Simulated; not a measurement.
## GdCo₃B₂

Computed with an electronic-structure code (plane waves, PAW, 500 eV cutoff): r²SCAN, scalar-relativistic, collinear spin, 8×8×10 k-mesh, Gaussian smearing of 0.05 eV; PAW files: the program's generated set soft_2.

```cif
data_structure
_symmetry_space_group_name_H-M 'P 1'
_symmetry_Int_Tables_number 1
_cell_length_a 5.0691
_cell_length_b 5.0595
_cell_length_c 2.9330
_cell_angle_alpha 90.000
_cell_angle_beta 90.000
_cell_angle_gamma 120.063
_cell_volume 65.10
loop_
_atom_site_label
_atom_site_type_symbol
_atom_site_fract_x
_atom_site_fract_y
_atom_site_fract_z
_atom_site_occupancy
Gd1 Gd 0.00000 0.00000 0.00000 1
Co1 Co 0.50000 0.00000 0.50000 1
Co2 Co 0.50000 0.50000 0.50000 1
Co3 Co 0.00000 0.50000 0.50000 1
B1 B 0.33310 0.66620 0.00000 1
B2 B 0.66690 0.33380 0.00000 1
```

The chain of runs began from a cell as deposited in COD, expanded in volume.

Magnetic state: ferrimagnetic, site spin moments Gd 7.08; Co 0.56, -0.62 μB.

Problem. Which orbitals carry the states at the Fermi level, and how many states are there?

Solution. Within 0.1 eV of it: Co 3d 64 %, B 2p 20 %, Gd 5d 9 % (shares among the projected shells). The Fermi level sits on a steep edge: the density of states is 2.6, 2.2 and 1.6 states/eV per cell at −0.1, 0 and +0.1 eV.

Density of states (tetrahedra, averaged over 0.3 eV; states/eV per cell of 6 atoms; energy in eV from the Fermi level; projections on Löwdin-orthogonalised atomic orbitals, summed over sites):

```tsv
E	total	Co 3d down	Co 3d up	B 2p	Gd 4f up	Gd 4f down	Gd 5d up	Gd 5d down
-7.60	2.2	0.4	0.4	0.1	0.0	0.0	0.1	0.1
-7.30	0.3	0.0	0.0	0.0	0.0	0.0	0.0	0.0
-7.00	0.2	0.0	0.0	0.1	0.0	0.0	0.0	0.0
-6.70	0.3	0.0	0.0	0.1	0.0	0.0	0.0	0.0
-6.40	0.5	0.1	0.1	0.2	0.0	0.0	0.0	0.0
-6.10	0.6	0.1	0.1	0.2	0.0	0.0	0.0	0.0
-5.80	1.3	0.2	0.2	0.5	0.0	0.0	0.1	0.0
-5.50	1.7	0.3	0.2	0.7	0.0	0.0	0.1	0.1
-5.20	2.2	0.4	0.3	0.9	0.1	0.0	0.1	0.1
-4.90	2.8	0.5	0.5	1.0	0.3	0.0	0.1	0.1
-4.60	10.0	0.8	0.8	1.2	6.6	0.0	0.1	0.1
-4.30	18.1	1.1	0.9	1.1	14.5	0.0	0.1	0.1
-4.00	4.8	1.3	1.1	1.0	0.9	0.0	0.1	0.0
-3.70	5.5	1.8	1.6	1.4	0.2	0.0	0.1	0.1
-3.40	7.5	2.4	2.3	1.7	0.1	0.0	0.3	0.2
-3.10	6.2	2.2	1.7	1.4	0.1	0.0	0.3	0.2
-2.80	6.4	2.5	2.0	0.8	0.1	0.0	0.4	0.3
-2.50	6.7	3.0	1.9	0.8	0.1	0.0	0.3	0.2
-2.20	5.7	2.3	2.5	0.3	0.0	0.0	0.2	0.1
-1.90	5.6	2.5	2.3	0.2	0.0	0.0	0.2	0.2
-1.60	8.6	4.6	2.8	0.2	0.0	0.0	0.3	0.3
-1.30	12.4	5.5	5.3	0.4	0.0	0.0	0.4	0.2
-1.00	10.1	4.2	4.7	0.4	0.0	0.0	0.3	0.1
-0.70	6.6	2.5	3.2	0.4	0.0	0.0	0.1	0.1
-0.40	4.1	1.0	2.0	0.4	0.0	0.0	0.2	0.2
-0.10	2.7	0.7	1.0	0.5	0.0	0.0	0.1	0.1
0.20	1.2	0.3	0.4	0.2	0.0	0.0	0.1	0.1
0.50	1.8	0.5	0.5	0.2	0.0	0.0	0.3	0.1
0.80	3.5	1.0	1.4	0.4	0.0	0.0	0.3	0.1
1.10	3.5	0.8	1.2	0.5	0.0	0.0	0.4	0.3
1.40	4.4	1.0	1.3	0.7	0.0	0.1	0.4	0.6
1.70	4.7	0.9	1.2	0.7	0.0	0.3	0.5	0.7
2.00	3.7	0.5	0.9	0.5	0.0	0.6	0.4	0.5
2.30	4.7	0.3	0.4	0.5	0.0	2.6	0.3	0.3
2.60	7.5	0.3	0.2	0.5	0.0	5.7	0.2	0.2
2.90	13.1	0.3	0.2	0.5	0.0	11.4	0.2	0.2
3.20	2.5	0.2	0.2	0.5	0.0	1.0	0.3	0.2
3.50	1.5	0.1	0.2	0.4	0.0	0.3	0.2	0.1
3.80	1.6	0.1	0.1	0.4	0.0	0.2	0.3	0.3
4.10	1.8	0.1	0.2	0.4	0.0	0.1	0.4	0.3
4.40	2.5	0.2	0.4	0.6	0.0	0.1	0.7	0.2
4.70	3.3	0.4	0.3	0.9	0.0	0.1	0.7	0.4
5.00	2.7	0.3	0.3	0.8	0.0	0.1	0.5	0.4
5.30	2.6	0.3	0.2	0.8	0.0	0.1	0.4	0.5
5.60	2.7	0.2	0.2	0.8	0.0	0.0	0.5	0.4
5.90	2.7	0.2	0.2	0.8	0.0	0.0	0.5	0.5
```

Without a U the 4f levels of Gd lie too near the Fermi level, so their share of the states there, and what hangs on it, is overstated. Spin–orbit coupling, which matters for such heavy elements, is left out. The run wasn't fully tested for a lower electronic state. Site moments are of spin, integrated over atomic spheres.

The run behind this (6 atoms in its input, 2 SCF iterations) took 40 s on 4 threads of AMD EPYC 9B45 (Zen 5), with a peak memory of 2 GiB. Command: `dft run input.yaml --threads 4 --pin off --max-ram 8192MiB --backend cpu --events-out ev --progress --plain --runs-dir out`. The host was shared with other jobs. The program was a development build.
